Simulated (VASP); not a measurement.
A run of VASP 6.6.1 is set up as follows.

File INCAR:

```
SYSTEM = Ga3As
ALGO = Fast
EDIFF = 1E-6
ENCUT = 520
GGA = PE
ISIF = 2
ISMEAR = -5
IVDW = 21
LASPH = .TRUE.
LCHARG = .FALSE.
LREAL = .FALSE.
LWAVE = .FALSE.
NELM = 80
PREC = Accurate
SIGMA = 0.05
```

Contents of KPOINTS:

```
k-points
0
G
  6 6 6
  0 0 0
```

Contents of POSCAR:

```
Ga3As
1.0
    4.3098600000      0.0000000000      0.0000000000
    0.0000000000      4.3098600000      0.0000000000
    0.0000000000      0.0000000000      4.3098600000
As Ga
1 3
Direct
   -0.0213240000      0.0001540000     -0.0084910000
    0.5202120000      0.5274300000      0.0020810000
    0.5017610000     -0.0055240000      0.4873770000
   -0.0196530000      0.4891320000      0.5054290000
```

Potentials or basis: VASP PAW PBE potentials, release 64 (As, Ga_d).

The run is started by

```sh
$ cat potpaw_PBE.64/As/POTCAR potpaw_PBE.64/Ga_d/POTCAR > POTCAR
$ mpirun -np 1 vasp_std > vasp.out
```

(1) Predict the Hirshfeld charges.

(2) Estimate the band gap on the k mesh.

(3) Estimate the largest force.

## Answers

(1) As -0.09; Ga +0.03 e.

(2) none (metal or under the smearing width).

(3) 0.292 eV/Å.

Caveat: tetrahedron occupations give inexact forces and stress in metals.

The VASP run behind this (4 atoms in its input) needed 4.4 min on one MPI rank of AMD EPYC 7R43 (Zen 3). The host was shared with other jobs.
